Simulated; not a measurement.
## PbSe: the effect of functional

Slab: PbSe, a slab with vacuum.

```
Pb Se
1.0
     4.41489    0.00000    0.00000
    -0.01031    4.41488    0.00000
    -2.20229   -2.20744   12.00080
Pb Se
2 2
Direct
  0.80684 0.80730 0.61844
  0.18545 0.19981 0.38238
  0.28733 0.32315 0.62319
  0.68427 0.69990 0.37796
```

Alike in all runs:

| Item | Value |
| --- | --- |
| Program | unnamed code |
| Task | band structure |
| Potentials or basis | all-electron LAPW, scalar-relativistic |
| Basis error allowed | 0.002 eV/atom |
| k mesh | 6 × 6 × 3 |
| Occupations | fermi-dirac, width 0.05 eV |
| Spin | no spin polarisation |

One run gave: gap on the mesh 1.87 eV; largest force 0.39 eV/Å. Which functional did it use?
A. PBEsol
B. r2SCAN
C. LDA

B.

```tsv
functional	cutoff	gap on the mesh (eV)	largest force (eV/Å)
LDA	202 eV (chosen from the basis error)	1.46	0.57
PBEsol	202 eV (chosen from the basis error)	1.51	0.46
r2SCAN	201 eV (chosen from the basis error)	1.87	0.39
```

Caveats: spin-orbit coupling is left out, which as a rule narrows the gap of such compounds by several tenths of an eV.

A k mesh can miss the band edges.

Runs at the PBE level aren't shown here.

Wall times with 4 atoms in the input: PBEsol band structure, 4.4 min; LDA band structure, 4.5 min; r2SCAN band structure, 4.8 min. They ran on 2 threads of Intel Xeon at 2.5 GHz (Skylake/Cascade Lake). Each time covers all that its run computed. The hosts were shared, so the times are rough. The program was a development build.
